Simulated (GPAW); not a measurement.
# AlAs (F-43m) in GPAW: further runs

Aim: see how the results for AlAs move with the level of theory and the settings. Levels: PBE, M06-L. Tasks: band structure, equation of state.

Program: GPAW 26.7.0. These are calculated values, not measurements. Logs are shortened: lines on timing, memory, paths and dates and some standing lists are left out, and cuts for length are marked. The log counts tension as positive stress, the text compression.

## 1. The crystal as given

Symmetry: F-43m, No. 216, cubic system. The conventional cell has a = 5.661 Å, b = 5.661 Å, c = 5.661 Å, α = 90.00°, β = 90.00°, γ = 90.00°. As (site symmetry -43m) has 4 Al at 2.45 Å as nearest neighbours. Al (site symmetry -43m) has 4 As at 2.45 Å as nearest neighbours.

## 2. Band structure, PBE

Contents of run.py:

```python
import spglib
from ase import Atoms
from ase.dft.bandgap import bandgap
from ase.io import read, write
from gpaw import GPAW

atoms = read('AlAs.cif')
cell, positions, numbers = spglib.find_primitive(
    (atoms.cell[:], atoms.get_scaled_positions(), atoms.numbers), symprec=1e-4)
atoms = Atoms(numbers, cell=cell, scaled_positions=positions, pbc=True)

calc = GPAW(mode='fd',
            h=0.2,
            xc='PBE',
            kpts={'size': (8, 8, 8), 'gamma': True},
            occupations={'name': 'fermi-dirac', 'width': 0.05},
            nbands=11,
            convergence={'density': 1e-05, 'energy': 1e-05},
            maxiter=150,
            txt='gpaw.txt')
atoms.calc = calc
energy = atoms.get_potential_energy()
forces = atoms.get_forces()
calc.write('gs.gpw')
write('result.traj', atoms)
print(f'Energy: {energy:.6f} eV')
print('Forces (eV/A):')
print(forces.round(4))
print('Fermi level:', round(calc.get_fermi_level(), 4), 'eV')
print(f'Gap: {bandgap(calc)[0]:.4f} eV, direct: {bandgap(calc, direct=True)[0]:.4f} eV')

path = atoms.cell.bandpath('GXWKGLUWLK,UX', npoints=100, eps=1e-4)
bs_calc = calc.fixed_density(kpts=path, symmetry='off', nbands=21,
                             convergence={'bands': 'CBM+6.0', 'eigenstates': 1e-6}, txt='bands.txt')
bs = bs_calc.band_structure()
bs.write('bs.json')
print(f'Gap on the path: {bandgap(bs_calc)[0]:.4f} eV')
```

Contents of AlAs.cif:

```cif
data_AlAs
_cell_length_a 5.66080000
_cell_length_b 5.66080000
_cell_length_c 5.66080000
_cell_angle_alpha 90.00000000
_cell_angle_beta 90.00000000
_cell_angle_gamma 90.00000000
_space_group_name_H-M_alt 'F-43m'
_space_group_name_Hall 'F -4 2 3'
_space_group_IT_number 216
loop_
_space_group_symop_operation_xyz
'x,y,z'
'y,-x,-z'
'-x,-y,z'
'-y,x,-z'
'x,-y,-z'
'y,x,z'
'-x,y,-z'
'-y,-x,z'
'z,x,y'
'-z,y,-x'
'z,-x,-y'
'-z,-y,x'
'-z,x,-y'
'z,y,x'
'-z,-x,y'
'z,-y,-x'
'y,z,x'
'-x,-z,y'
'-y,z,-x'
'x,-z,-y'
'-y,-z,x'
'x,z,y'
'y,-z,-x'
'-x,z,-y'
'x,y+1/2,z+1/2'
'y,-x+1/2,-z+1/2'
'-x,-y+1/2,z+1/2'
'-y,x+1/2,-z+1/2'
'x,-y+1/2,-z+1/2'
'y,x+1/2,z+1/2'
'-x,y+1/2,-z+1/2'
'-y,-x+1/2,z+1/2'
'z,x+1/2,y+1/2'
'-z,y+1/2,-x+1/2'
'z,-x+1/2,-y+1/2'
'-z,-y+1/2,x+1/2'
'-z,x+1/2,-y+1/2'
'z,y+1/2,x+1/2'
'-z,-x+1/2,y+1/2'
'z,-y+1/2,-x+1/2'
'y,z+1/2,x+1/2'
'-x,-z+1/2,y+1/2'
'-y,z+1/2,-x+1/2'
'x,-z+1/2,-y+1/2'
'-y,-z+1/2,x+1/2'
'x,z+1/2,y+1/2'
'y,-z+1/2,-x+1/2'
'-x,z+1/2,-y+1/2'
'x+1/2,y,z+1/2'
'y+1/2,-x,-z+1/2'
'-x+1/2,-y,z+1/2'
'-y+1/2,x,-z+1/2'
'x+1/2,-y,-z+1/2'
'y+1/2,x,z+1/2'
'-x+1/2,y,-z+1/2'
'-y+1/2,-x,z+1/2'
'z+1/2,x,y+1/2'
'-z+1/2,y,-x+1/2'
'z+1/2,-x,-y+1/2'
'-z+1/2,-y,x+1/2'
'-z+1/2,x,-y+1/2'
'z+1/2,y,x+1/2'
'-z+1/2,-x,y+1/2'
'z+1/2,-y,-x+1/2'
'y+1/2,z,x+1/2'
'-x+1/2,-z,y+1/2'
'-y+1/2,z,-x+1/2'
'x+1/2,-z,-y+1/2'
'-y+1/2,-z,x+1/2'
'x+1/2,z,y+1/2'
'y+1/2,-z,-x+1/2'
'-x+1/2,z,-y+1/2'
'x+1/2,y+1/2,z'
'y+1/2,-x+1/2,-z'
'-x+1/2,-y+1/2,z'
'-y+1/2,x+1/2,-z'
'x+1/2,-y+1/2,-z'
'y+1/2,x+1/2,z'
'-x+1/2,y+1/2,-z'
'-y+1/2,-x+1/2,z'
'z+1/2,x+1/2,y'
'-z+1/2,y+1/2,-x'
'z+1/2,-x+1/2,-y'
'-z+1/2,-y+1/2,x'
'-z+1/2,x+1/2,-y'
'z+1/2,y+1/2,x'
'-z+1/2,-x+1/2,y'
'z+1/2,-y+1/2,-x'
'y+1/2,z+1/2,x'
'-x+1/2,-z+1/2,y'
'-y+1/2,z+1/2,-x'
'x+1/2,-z+1/2,-y'
'-y+1/2,-z+1/2,x'
'x+1/2,z+1/2,y'
'y+1/2,-z+1/2,-x'
'-x+1/2,z+1/2,-y'
loop_
_atom_site_label
_atom_site_type_symbol
_atom_site_symmetry_multiplicity
_atom_site_Wyckoff_symbol
_atom_site_fract_x
_atom_site_fract_y
_atom_site_fract_z
_atom_site_occupancy
As1 As 4 c 0.2500000000 0.2500000000 0.2500000000 1
Al1 Al 4 a 0.0000000000 0.0000000000 0.0000000000 1
```

Potentials or basis: GPAW PAW data sets (gpaw-data 1.2.1), fd.

Run with:

```
OMP_NUM_THREADS=1 python run.py
```

gpaw.txt:

```text
__  _  _
 | _ |_)|_||  |
 |__||  | ||/\| - 26.7.0

Input parameters:
  mode=FD(),
  convergence={'density': 1e-05, 'energy': 1e-05},
  h=0.2,
  kpts=MonkhorstPack(size=(8, 8, 8), gamma=True),
  maxiter=150,
  nbands=11,
  occupations=Occupations(name='fermi-dirac', width=0.05),
  xc=XC(name='PBE')

Diagonalizing LCAO Hamiltonian
Converting LCAO to fd mode

           As

       Al

Atoms  # Å, Bohr magnetons
|   | symbol |        x |        y |        z |    initial magnetic moments |
|---|--------|----------|----------|----------|-----------------------------|
| 0 |     As | 1.415200 | 1.415200 | 1.415200 | ( 0.0000,  0.0000,  0.0000) |
| 1 |     Al | 0.000000 | 0.000000 | 0.000000 | ( 0.0000,  0.0000,  0.0000) |

Unit cell  # Å
| periodic |        x |        y |        z |  lengths |    angles |
|----------|----------|----------|----------|----------|-----------|
|      yes | 0.000000 | 2.830400 | 2.830400 | 4.002790 | 60.000000 |
|      yes | 2.830400 | 0.000000 | 2.830400 | 4.002790 | 60.000000 |
|      yes | 2.830400 | 2.830400 | 0.000000 | 4.002790 | 60.000000 |

Number of symmetries: 24
Symmetry operations  # r_c * U_cc + t_c -> r_c
|    | kind |            matrix            |
|----|------|------------------------------|
|  0 |  E   |  1, 0, 0,  0, 1, 0,  0, 0, 1 |
|  1 |  σ   |  1, 0, 0,  0, 0, 1,  0, 1, 0 |
|  2 |  σ   |  1, 0,-1,  0, 1,-1,  0, 0,-1 |
|  3 |  C3  |  1, 0,-1,  0, 0,-1,  0, 1,-1 |
|  4 |  C3  |  1,-1, 0,  0,-1, 1,  0,-1, 0 |
|  5 |  σ   |  1,-1, 0,  0,-1, 0,  0,-1, 1 |
|  6 |  σ   |  0, 1, 0,  1, 0, 0,  0, 0, 1 |
|  7 |  C3  |  0, 1, 0,  0, 0, 1,  1, 0, 0 |
|  8 |  C2  |  0, 1,-1,  1, 0,-1,  0, 0,-1 |
|  9 |  S4  |  0, 1,-1,  0, 0,-1,  1, 0,-1 |
| 10 |  C3  |  0, 0, 1,  1, 0, 0,  0, 1, 0 |
| 11 |  σ   |  0, 0, 1,  0, 1, 0,  1, 0, 0 |
| 12 |  S4  |  0, 0,-1,  1, 0,-1,  0, 1,-1 |
| 13 |  C3  |  0, 0,-1,  0, 1,-1,  1, 0,-1 |
| 14 |  S4  |  0,-1, 1,  1,-1, 0,  0,-1, 0 |
| 15 |  C2  |  0,-1, 1,  0,-1, 0,  1,-1, 0 |
| 16 |  C3  |  0,-1, 0,  1,-1, 0,  0,-1, 1 |
| 17 |  S4  |  0,-1, 0,  0,-1, 1,  1,-1, 0 |
| 18 |  S4  | -1, 1, 0, -1, 0, 1, -1, 0, 0 |
| 19 |  C3  | -1, 1, 0, -1, 0, 0, -1, 0, 1 |
| 20 |  C3  | -1, 0, 1, -1, 1, 0, -1, 0, 0 |
| 21 |  S4  | -1, 0, 1, -1, 0, 0, -1, 1, 0 |
| 22 |  σ   | -1, 0, 0, -1, 1, 0, -1, 0, 1 |
| 23 |  C2  | -1, 0, 0, -1, 0, 1, -1, 1, 0 |

BZ-sampling:
  Number of BZ points: 512
  Number of IBZ points: 29

  Monkhorst-Pack size: [8, 8, 8]
  Monkhorst-Pack shift: [0.0625, 0.0625, 0.0625]

K-points  # in reciprocal-cell coordinates
|     |                                coordinates |     weight |
|-----|--------------------------------------------|------------|
|   0 | (  0.00000000,   0.00000000,   0.00000000) | 0.00195312 |
|   1 | (  0.12500000,   0.12500000,   0.00000000) | 0.01171875 |
|   2 | (  0.12500000,   0.12500000,   0.12500000) | 0.01562500 |
|   3 | (  0.25000000,   0.12500000,   0.12500000) | 0.02343750 |
|   4 | (  0.25000000,   0.25000000,   0.00000000) | 0.01171875 |
|   5 | (  0.25000000,   0.25000000,   0.12500000) | 0.04687500 |
|   6 | (  0.25000000,   0.25000000,   0.25000000) | 0.01562500 |
|   7 | (  0.37500000,   0.25000000,  -0.37500000) | 0.04687500 |
|   8 | (  0.37500000,   0.25000000,   0.12500000) | 0.04687500 |
|   9 | (  0.37500000,   0.25000000,   0.25000000) | 0.04687500 |
| ... |                                            |            |
|  28 | (  0.50000000,   0.50000000,   0.50000000) | 0.00781250 |

Uniform wave function grid shape: (np.int64(16), np.int64(16), np.int64(16))
Spin-components: 1 (collinear spins)
Bands:           11
Projectors:      10
Spin-degeneracy: 2
Datatype:        complex128

Parallelization:
  kpt:    1
  domain: 1
  band:   1

Density:
  Valence electrons: 8.0
  Components: 1
  Grid points: [16 16 16]
  Charge: 0.0  # |e|

Potential:
  Grid points: [16 16 16]

species:
  As:
    name:    Arsenic
    Z:       33.0
    valence: 5
    core:    28
    charge:  0.0  # [|e|]
    compensation charges:
      type: gauss
      rc: 0.33  # [Å]
      lmax: 2
    cutoffs:
      filter: 1.87  # [Å]
      core: 2.96  # [Å]
    projectors
    | kind |    occ | energy [eV] | rcut [Å] |
    |------|--------|-------------|----------|
    |   4s |  2.000 |     -14.487 |    1.058 |
    |   4p |  3.000 |      -5.196 |    1.058 |
    |    s |        |      12.725 |    1.058 |
    |    p |        |      22.016 |    1.058 |
    |    d |        |       0.000 |    1.058 |

    Using partial waves for As as LCAO basis

  Al:
    name:    Aluminium
    Z:       13.0
    valence: 3
    core:    10
    charge:  0.0  # [|e|]
    compensation charges:
      type: gauss
      rc: 0.34  # [Å]
      lmax: 2
    cutoffs:
      filter: 1.91  # [Å]
      core: 2.36  # [Å]
    projectors
    | kind |    occ | energy [eV] | rcut [Å] |
    |------|--------|-------------|----------|
    |   3s |  2.000 |      -7.753 |    1.085 |
    |   3p |  1.000 |      -2.712 |    1.085 |
    |    s |        |      19.459 |    1.085 |
    |    p |        |      24.499 |    1.085 |
    |    d |        |       0.000 |    1.085 |

    Using partial waves for Al as LCAO basis

Reference energy: -68106.396865  # eV

eigensolver:
  PPCG
  Converge bands: occupied
  niter=2

density mixing:
  MSR1-Mixer
  Pratt-step length: 0.05
  Maximum mixing coefficient: 0.75
  Old densities: 10
  SVD Regularization: 0.005
  Good broyden scale: 1.0
  Trust region scale: 1.0
  Backstep threshold: 4.0
  History deletion threshold: 6.0
  Fourier metric: weight=20.0, sigma=0.015

occupation numbers:
  Fermi-Dirac:
    width: 0.0500  # eV

FastPoissonSolver using
    Stencil: 12*3+1=37 point O(h^6) finite-difference Laplacian
    FFT axes: [np.int64(0), np.int64(1), np.int64(2)]
    FST axes: []

xc functional:
  name: PBE with 2 nearest neighbor stencil
interpolation: tri-quintic # 5. degree polynomial

convergence criteria:
- Maximum integral of absolute [dens]ity change: 1e-05 electrons / valence electron
- Maximum [total energy] change in last 3 cyles: 1e-05 eV / valence electron
- Maximum integral of absolute [eigenst]ate change: 4e-08 eV^2 / valence electron
maximum number of iterations: 150

SCF iterations
|iter     | |      energy | eigst |  dens |
|---------|-|-------------|-------|-------|
|iter:   1| |   -9.437537 | +0.35 |       |
|iter:   2| |   -9.431411 | -1.18 | -0.83 |
|iter:   3| |   -9.325895 | -1.28 | -0.86 |
|iter:   4| |   -9.329591 | -2.58 | -1.56 |
|iter:   5| |   -9.330438 | -3.40 | -2.00 |
|iter:   6| |   -9.330561 | -4.36 | -2.63 |
|iter:   7| |   -9.330563 | -5.42 | -3.53 |
|iter:   8| |   -9.330563c| -6.38 | -3.89 |
|iter:   9| |   -9.330563c| -7.37 | -4.73 |
|iter:  10| |   -9.330563c| -7.82c| -5.21c|

Converged in 10 steps
Energy contributions relative to reference atoms: (reference = -68106.396865)

Energy contributions:
  Kinetic:          19.471664
  Coulomb:         -17.231731
  Zero:             -0.018797
  External:          0.000000
  Xc:              -11.551700
  Entropy:          -0.000000
  Spinorbit:         0.000000
  ----------------------------
  Free energy:      -9.330563
  Extrapolated:     -9.330563

dipole moment: (-13.062183, -13.062183, -13.062183)  # |e|*Ang

Fermi level: 5.032
Eigenvalues  # (at kpt = [0.000, 0.000, 0.000])
| band index |      eig [eV] | occ [0-2] |
|------------|---------------|-----------|
|          0 |        -7.551 |     2.000 |
|          1 |         4.308 |     2.000 |
|          2 |         4.309 |     2.000 |
|          3 |         4.309 |     2.000 |
|          4 |         6.375 |     0.000 |
|          5 |         8.601 |     0.000 |
|          6 |         8.602 |     0.000 |
|          7 |         8.602 |     0.000 |
|          8 |        13.222 |     0.000 |
|          9 |        13.388 |     0.000 |
|         10 |        13.785 |     0.000 |

Gap: 1.433 eV
Transition (v -> c):
  (s=0, k=0, n=3, [0.00, 0.00, 0.00]) -> (s=0, k=24, n=4, [0.50, 0.50, 0.00])
Direct/indirect transitions are different
Direct gap: 2.067 eV
Transition at: (s=0, k=0, n=3, [0.00, 0.00, 0.00])

Forces  # eV/Ang
|        x |        y |       z |
|----------|----------|---------|
| -0.00000 |  0.00000 | 0.00000 |  # As   0
| -0.00000 | -0.00000 | 0.00000 |  # Al   1

# Writing to gs.gpw (mode='')
```

Run time: 47 s. Hardware: 1 thread of Intel Xeon 6975P-C (Granite Rapids), shared host; peak memory 0.38 GiB.

Results:

```
Free energy             : -9.3306 eV
Band gap on the k mesh  : 1.43 eV, indirect (least direct gap 2.07 eV)
Band gap along the path : 1.43 eV, indirect (least direct gap 2.07 eV)
```

Levels at the corners of the path, in eV from the valence-band top:
```csv
point,band 2,band 3,band 4,band 5,band 6,band 7
Γ,0.00,0.00,0.00,2.07,4.29,4.29
X,-5.43,-2.17,-2.17,1.43,2.29,10.35
W,-5.09,-3.18,-2.83,4.33,5.65,5.72
K,-5.17,-3.41,-1.80,2.24,4.98,8.19
Γ,0.00,0.00,0.00,2.07,4.29,4.29
L,-5.57,-0.82,-0.82,2.15,4.68,4.68
U,-5.17,-3.41,-1.80,2.24,4.98,8.19
W,-5.09,-3.18,-2.83,4.33,5.65,5.72
L,-5.57,-0.82,-0.82,2.15,4.68,4.68
K,-5.17,-3.41,-1.80,2.24,4.98,8.19
U,-5.17,-3.41,-1.80,2.24,4.98,8.19
X,-5.43,-2.17,-2.17,1.43,2.29,10.35
```

Caveat: the real-space grid adds noise to forces. Expect the measured gap to be larger: semilocal functionals such as PBE lack the derivative discontinuity.

(Continued in part 2 of 2.)
